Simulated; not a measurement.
## SiO₂: the gap under pressure

SiO₂, C222_1, a = 4.928 Å, b = 8.817 Å, c = 8.202 Å. This isn't the usual stable structure of the compound. The program: r2SCAN, PAW, 500 eV, Γ-centred 6×4×6 mesh on 12 atoms, Gaussian smearing 0.02 eV; no spin polarisation. Cell and atoms are relaxed at each pressure, and no other structure is tried, so the rows at high pressure may lie past a change of phase. The gap is sought over the whole zone. The pressures are the targets, met within 0.04 GPa.

```tsv
P (GPa)	gap y (eV)
-1.0	?
0.0	6.335
1.0	6.422
4.0	6.587
12.0	6.790
```

Task: Fit y = E0 + αP + βP² to the other rows and predict the missing gap.

Result: Least squares on the rows shown. y = 6.3413 + 0.074634 P − 0.0031056 P². So α = 74.6 meV/GPa, but an edge moves to another point of the zone between 0 and 1 GPa, so this isn't the slope at zero pressure. At P = -1.0 the fit asked for gives 6.264 eV. The run gave 6.171 eV, so the fit is 0.093 eV too high, 15 % of the span of the series, against an rms of 0.006 eV on the fitted rows. The row lies outside the fitted range. With a term in P³ added, a fit to the same known rows (none to spare) predicts 6.228 eV, which recovers part of the miss; the known rows don't hold the rest. Also, among the fitted rows a band edge sits at another point of the zone at 1, 4, 12 GPa than at zero pressure, so one curve spans more than one gap, which can bend the series.

Semilocal functionals give gaps under the measured ones; changes of the gap mostly carry over better.

Run times: 9 of the runs behind this (inputs of 12 atoms) took 76 s to 6.2 min of wall time each (median 1.7 min), on 2 threads of Intel Xeon Platinum 8488C (Sapphire Rapids). Among them: r2SCAN cell relaxation, 80 s. Launch command: `dft run input.yaml --threads 2 --pin off --max-ram 5120MiB --backend cpu --events-out ev --progress --plain --runs-dir out`. The hosts were shared with other jobs. The program was a development build.
